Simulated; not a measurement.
Crystal: CuO.

```xyz
4
Lattice="1.9910 -2.1536 0.0000 1.9910 2.1536 0.0000 0.0000 0.0000 5.1559" Properties=species:S:1:pos:R:3 pbc="T T T"
Cu    0.9955   -1.0768    0.0000
Cu    0.9955    1.0768    2.5780
O     1.9910    0.0000    1.2890
O     1.9910    0.0000    3.8669
```

Measurements of this composition are mostly on another form, of space group No. 15.

* Program: an electronic-structure code
* Task: relaxation of cell and atoms
* Functional: LDA
* Potentials or basis: built-in PAW
* Cutoff: 420 eV (not typed: the program's choice for these potentials)
* k mesh: 9 × 9 × 5
* Occupations: fermi-dirac, width 0.05 eV
* Spin: no spin polarisation
* Hubbard terms: Cu d U = 4.5 eV

At the start: volume 11.05 Å³/atom.

Task: How do energy, volume and symmetry change on relaxing?

Result: It ends after 11 steps and the volume is 10.40 Å³/atom (-5.9 %); space group Cccm (No. 66, to 0.05 Å).

The path:
```
step  energy change (eV)  largest force (eV/Å)  volume (Å³)
   1              0.0000                0.0000        44.21
   2             -0.0689                0.0000        42.89
   3             -0.0984                0.0000        41.48
   4             -0.0989                0.0000        41.56
   5             -0.0988                0.0000        41.68
   6             -0.0889                0.0000        41.68
   7             -0.0898                0.0000        41.61
   8             -0.0898                0.0000        41.59
   9             -0.0894                0.0000        41.59
  10             -0.0895                0.0000        41.60
  11             -0.0895                0.0000        41.60
```

Final structure:
```yaml
crystal:
  lattice:
    - [2.01580, -2.03702, 0.00000]
    - [2.01580, 2.03702, 0.00000]
    - [0.00000, 0.00000, 5.06496]
  atoms:
    - { symbol: Cu, position: [0.50000, 0.00000, 0.00000] }
    - { symbol: Cu, position: [0.00000, 0.50000, 0.50000] }
    - { symbol: O, position: [0.50000, 0.50000, 0.25000] }
    - { symbol: O, position: [0.50000, 0.50000, 0.75000] }
```

Caveat: the plane-wave basis is chosen anew once the cell has moved, so the energies of steps on either side of that aren't comparable; the pressure holds a Pulay correction of +0.9 GPa for the finite cutoff; the run has no spin polarisation; U without spin polarisation on a metal has little footing; the PAW data sets come from PBE, with cores solved anew for the run's functional, which leaves a small shift of forces and pressure.

Time and hardware: the LDA+U cell relaxation behind this (4 atoms in its input) took 31 s (wall time) on 2 threads of Arm Neoverse V2, with a peak memory of 0.41 GiB. Command: `dft run input.yaml --threads 2 --pin off --max-ram 5632MiB --backend cpu --events-out ev --progress --plain --runs-dir out`. The host was shared with other jobs. The program was a development build.
